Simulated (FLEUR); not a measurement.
# IrRu (R-3m) in FLEUR: further runs, part 2 of 2

FLEUR MaX-R8.1 (later development tree). Earlier steps stand in the parts before.

## (5) Equation of state, r2SCAN, 13.93 Å³/atom

Changes to inp.xml since step 4:

```diff
@@ -27,3 +27,3 @@
       <xi:include xmlns:xi="http://www.w3.org/2001/XInclude" href="sym.xml"> </xi:include>
-      <bulkLattice scale="0.9864848297">
+      <bulkLattice scale="1.0000000000">
          <bravaisMatrix>
```

Run with:

```bash
inpgen -f crystal.txt -profile fastHighL
# inp.xml edited to the form shown
fleur_MPI
```

It took 3.7 min on 1 thread of Arm Neoverse V2, shared host; peak memory 0.1 GiB.

It converged, with:

| Property | Result |
| --- | --- |
| Free energy | -609223.5678 eV |
| Band gap on the k mesh | none (metal or under the smearing width) |
| Valence electrons inside the program's atomic spheres | Ir 28.68; Ru 14.01 (radii Ir 2.29, Ru 2.29 bohr) |

Caveat: the meta-GGA is that of a development version, with a GGA for the radial functions and cores and without core tails.

## (6) Equation of state, r2SCAN, 14.49 Å³/atom (volume scaled by 1.04)

Changes to inp.xml since step 5:

```diff
@@ -27,3 +27,3 @@
       <xi:include xmlns:xi="http://www.w3.org/2001/XInclude" href="sym.xml"> </xi:include>
-      <bulkLattice scale="1.0000000000">
+      <bulkLattice scale="1.0131594038">
          <bravaisMatrix>
```

Potentials or basis: all-electron, FLAPW.

Run with:

```bash
inpgen -f crystal.txt -profile fastHighL
# inp.xml edited to the form shown
fleur_MPI
```

Run time: 3.9 min. Hardware: 1 thread of Arm Neoverse V2, shared host; peak memory 0.1 GiB.

Results (log left out):

* Free energy: -609223.5111 eV
* Band gap on the k mesh: none (metal or under the smearing width)
* Valence electrons inside the program's atomic spheres: Ir 28.62; Ru 13.94 (radii Ir 2.29, Ru 2.29 bohr)

Caveat: the meta-GGA is that of a development version, with a GGA for the radial functions and cores and without core tails.

## (7) Equation of state, r2SCAN, 14.77 Å³/atom (volume scaled by 1.06)

Changes to inp.xml since step 6:

```diff
@@ -27,3 +27,3 @@
       <xi:include xmlns:xi="http://www.w3.org/2001/XInclude" href="sym.xml"> </xi:include>
-      <bulkLattice scale="1.0131594038">
+      <bulkLattice scale="1.0196128224">
          <bravaisMatrix>
```

Run with:

```bash
inpgen -f crystal.txt -profile fastHighL
# inp.xml edited to the form shown
fleur_MPI
```

It took 4 min on 1 thread of Arm Neoverse V2, shared host; peak memory 0.1 GiB.

It converged, with:

```
Free energy                                           : -609223.4528 eV
Band gap on the k mesh                                : none (metal or under the smearing width)
Valence electrons inside the program's atomic spheres : Ir 28.59; Ru 13.92 (radii Ir 2.29, Ru 2.29 bohr)
```

Caveat: the meta-GGA is that of a development version, with a GGA for the radial functions and cores and without core tails.

## (8) Equation of state, r2SCAN

No new run: the results of the series are fitted here.

What came out:

```yaml
Equilibrium_volume: 13.87 Å³/atom
Bulk_modulus_at_fixed_shape_and_positions: 358 GPa
```

Energy against volume, from the lowest point:
```csv
volume (Å³/atom),energy (meV/atom)
13.096,53.04
13.375,20.50
13.932,0.00
14.490,28.32
14.768,57.45
```

Caveat: the meta-GGA is that of a development version, with a GGA for the radial functions and cores and without core tails; the cell was scaled at fixed shape and fractional positions, which overstates the stiffness of a crystal with free parameters, most of all of layers and chains. The run has no spin-orbit coupling, so splittings on Ir are missing.
